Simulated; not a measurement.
**CdS with Sn replacing Cd: do the settings matter for the field gradients?**

Cell: a supercell of CdS (wurtzite type, P6_3mc) built from an entry of the Crystallography Open Database (COD), with all atoms left at the host's positions.

Space group P3m1 (No. 156); a = 8.3000, c = 13.4740 Å, γ = 120.00°.

```
site  Wyckoff  site symmetry       x       y       z
  Sn       1a            3m.  0.0000  0.0000  0.0000
 Cd2       1a            3m.  0.0000  0.0000  0.5000
 Cd3       3d            .m.  0.0000  0.5000  0.0000
 Cd4       3d            .m.  0.0000  0.5000  0.5000
 Cd9       3d            .m.  0.1667  0.8333  0.2500
Cd10       3d            .m.  0.1667  0.8333  0.7500
Cd15       1c            3m.  0.6667  0.3333  0.2500
Cd16       1c            3m.  0.6667  0.3333  0.7500
 S17       1a            3m.  0.0000  0.0000  0.1875
 S18       1a            3m.  0.0000  0.0000  0.6875
 S19       3d            .m.  0.0000  0.5000  0.1875
 S20       3d            .m.  0.0000  0.5000  0.6875
 S25       3d            .m.  0.1667  0.8333  0.4375
 S26       3d            .m.  0.1667  0.8333  0.9375
 S31       1c            3m.  0.6667  0.3333  0.4375
 S32       1c            3m.  0.6667  0.3333  0.9375
```

One atom of each set is listed.

Reference run. Computed with an electronic-structure code: DFT, PBE, plane waves and PAW, scalar-relativistic, 420 eV cutoff, Γ-centred 3×3×2 k-points, Fermi–Dirac smearing 0.01 eV.

(1) The input is changed as follows: `kpoints.mp_grid.grid`: [3, 3, 2] → [4, 4, 3]; `hamiltonian.xc`: pbe → revpbe. What happens to V_zz (10²¹ V/m²) and η?

Answers

(1) 

```json
{"site": "Sn", "V_zz reference": "-0.069", "η reference": "0.00", "V_zz changed": "0.097", "η changed": "0.00"}
{"site": "Cd2", "V_zz reference": "-0.20", "η reference": "0.00", "V_zz changed": "-0.24", "η changed": "0.00"}
{"site": "Cd3", "V_zz reference": "1.08", "η reference": "0.64", "V_zz changed": "0.96", "η changed": "0.64"}
{"site": "Cd4", "V_zz reference": "-0.29", "η reference": "0.03", "V_zz changed": "-0.32", "η changed": "0.02"}
{"site": "Cd9", "V_zz reference": "-1.08", "η reference": "0.90", "V_zz changed": "-1.04", "η changed": "0.80"}
{"site": "Cd10", "V_zz reference": "0.55", "η reference": "0.39", "V_zz changed": "0.44", "η changed": "0.56"}
{"site": "Cd16", "V_zz reference": "-0.091", "η reference": "0.00", "V_zz changed": "-0.13", "η changed": "0.00"}
{"site": "S17", "V_zz reference": "0.14", "η reference": "0.00", "V_zz changed": "-0.19", "η changed": "0.00"}
{"site": "S19", "V_zz reference": "-0.23", "η reference": "0.99", "V_zz changed": "0.18", "η changed": "0.96"}
{"site": "S20", "V_zz reference": "-0.16", "η reference": "0.31", "V_zz changed": "-0.14", "η changed": "0.49"}
{"site": "S25", "V_zz reference": "0.40", "η reference": "0.11", "V_zz changed": "0.34", "η changed": "0.19"}
{"site": "S26", "V_zz reference": "-0.13", "η reference": "0.33", "V_zz changed": "-0.49", "η changed": "0.14"}
```

The largest change of V_zz along a kept axis is on S26, from -0.13 to -0.49. Where |V_zz| stays above 0.1 and the axes keep their order, η moves most on S26, from 0.33 to 0.14. V_zz changes sign on S17 (same axis). On S19 the largest principal value lies along another axis in the second run, so the two V_zz can't be compared directly. The table leaves out 4 of the 16 sites, with |V_zz| up to 0.72; their tensors move by 0.04 at most along any direction. The statements above cover all sites. SCF iterations: 14 and 12.

On the reference run: The run isn't spin-polarised, and a state with spin may lie lower. The defect repeats with the cell of 32 atoms, so it feels its images: sites between two images don't show the values beside a lone defect, and zeros or small values of η there can come from the images' arrangement. Cd and S carry a gradient in the pure host already, so the values there aren't the defect's effect alone. The defect cell has no gap above 0.1 eV on its mesh, so the values can hang on the smearing and the k-mesh. Without spin–orbit coupling (the program notes it for Cd and Sn) the gradients can shift by some per cent, and by up to a factor of two as the program warns. The neighbours have not yet relaxed around the defect (largest force 1.3 eV/Å), and relaxing can change the values around it severalfold.

Of two timed runs behind this (inputs of 32 atoms), the shorter took 2 min of wall time and the longer 3.3 min, on 4 threads of Arm Neoverse N1. Launch command: `dft run input.yaml --threads 4 --pin off --max-ram 8192MiB --backend cpu --events-out ev --progress --plain --runs-dir out`. The machines were shared, so the times are rough. The program was a development build.
